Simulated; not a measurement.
Input, command and steps of a relaxation.

```yaml
crystal:
  lattice:
    - [3.2346800474, 0.0, 0.0]
    - [-1.6173400237, 2.8013150942, 0.0]
    - [0.0, 0.0, 3.1870999061]
  atoms:
    - { symbol: Ti, position: [0.6666666667, 0.3333333333, 0.0] }
    - { symbol: S, position: [0.0, 0.0, 0.5] }
basis:
  ecutwfc: 420
kpoints:
  mp_grid: { grid: [15, 15, 14] }
hamiltonian:
  xc: pbe
scf:
  occupations: { method: gaussian, width: 0.1 }
output:
  forces: true
  stress: true
  eigenvalues: true
relax:
  adjacent_minimum: "off"
  f_tol: 0.01
  max_steps: 30
  cell: { stress_tol: 0.1, fix: [volume] }
```

```bash
dft run input.yaml --threads 1 --pin off --max-ram 2560MiB --backend cpu --events-out ev --progress --plain --runs-dir out
```

Theory: DFT PBE, scalar-relativistic, plane waves, PAW.

The volume is held at 0.97 times that of the relaxed cell.

Of 4 frames 3 are shown, positions in Å and forces in eV/Å; the SCF threshold varies from step to step. Steps run on the plane waves of an earlier cell, with a Pulay correction in the pressure. The basis is chosen afresh for the last frame, the zero of the energies, and at times for earlier ones too; energy and pressure step there, also at an unchanged geometry.

```xyz
2
Lattice="3.2347 0.0000 0.0000 -1.6173 2.8013 0.0000 0.0000 0.0000 3.1871" Properties=species:S:1:pos:R:3:forces:R:3 pbc="T T T" step=1 free_energy_over_end_meV_per_atom=0.18 pressure_GPa=4.64
Ti    1.6173    0.9338    0.0000    0.0000    0.0000    0.0000
S     0.0000    0.0000    1.5936    0.0000    0.0000    0.0000
2
Lattice="3.2254 0.0000 0.0000 -1.6127 2.7933 0.0000 0.0000 0.0000 3.2055" Properties=species:S:1:pos:R:3:forces:R:3 pbc="T T T" step=2 free_energy_over_end_meV_per_atom=0.07 pressure_GPa=4.42
Ti    1.6127    0.9311    0.0000    0.0000    0.0000    0.0000
S     0.0000    0.0000    1.6027    0.0000    0.0000    0.0000
2
Lattice="3.2289 0.0000 0.0000 -1.6144 2.7963 0.0000 0.0000 0.0000 3.1985" Properties=species:S:1:pos:R:3:forces:R:3 pbc="T T T" step=4 free_energy_over_end_meV_per_atom=0.00 pressure_GPa=4.50
Ti    1.6144    0.9321    0.0000    0.0000    0.0000    0.0000
S     0.0000    0.0000    1.5993    0.0000    0.0000    0.0000
```

The run took 36 s on 1 thread of Arm Neoverse V1, on a shared host, peak memory 0.4 GiB.